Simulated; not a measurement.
Input and command of a calculation (plane waves; scalar-relativistic PAW potentials unless the input names others):

```yaml
crystal:
  lattice:
    - [6.9518981579, -1.7590040225, -0.0290941471]
    - [7.034537836, 2.0560439839, 0.0111982022]
    - [-0.7635388067, 0.0499461249, 6.3410960591]
  atoms:
    - { symbol: Si, position: [0.0385222011, 0.063701892, 0.8628281921] }
    - { symbol: Si, position: [0.9509028968, 0.9478030707, 0.1185417458] }
    - { symbol: Si, position: [0.5565210259, 0.5481947174, 0.6498084548] }
    - { symbol: Si, position: [0.4544511898, 0.430886173, 0.3505455556] }
    - { symbol: Si, position: [0.2118821903, 0.2217174756, 0.0694980973] }
    - { symbol: Si, position: [0.7729091572, 0.7966684127, 0.9463057841] }
    - { symbol: Si, position: [0.7259213751, 0.72564698, 0.5825529502] }
    - { symbol: Si, position: [0.2888899638, 0.2653812786, 0.4199192201] }
basis:
  ecutwfc: 420
kpoints:
  mp_grid: { grid: [10, 10, 6] }
hamiltonian:
  xc: lda
scf:
  max_iter: 100
output:
  forces: true
  eigenvalues: true
  stress: true
```

```bash
dft run input.yaml --threads 2 --pin off --max-ram 5120MiB --backend cpu --events-out ev --progress --plain --runs-dir out
```

Question: What is wrong with this input?

Answer: The program refuses it, because of no occupation method (scf.occupations: {"method": "gaussian", "width": 0.03} → not typed). With the sound run's settings it is accepted.

Abridged log:
```
Error: YAML parse error: `scf.occupations.method` is required: fixed only where the cell keeps a band gap throughout the run, explicit beside scf.occupations.values (under evaluate: without them), else a smearing such as fermi_dirac (scf.occupations.width is optional; its entry in the input reference gives the default)
```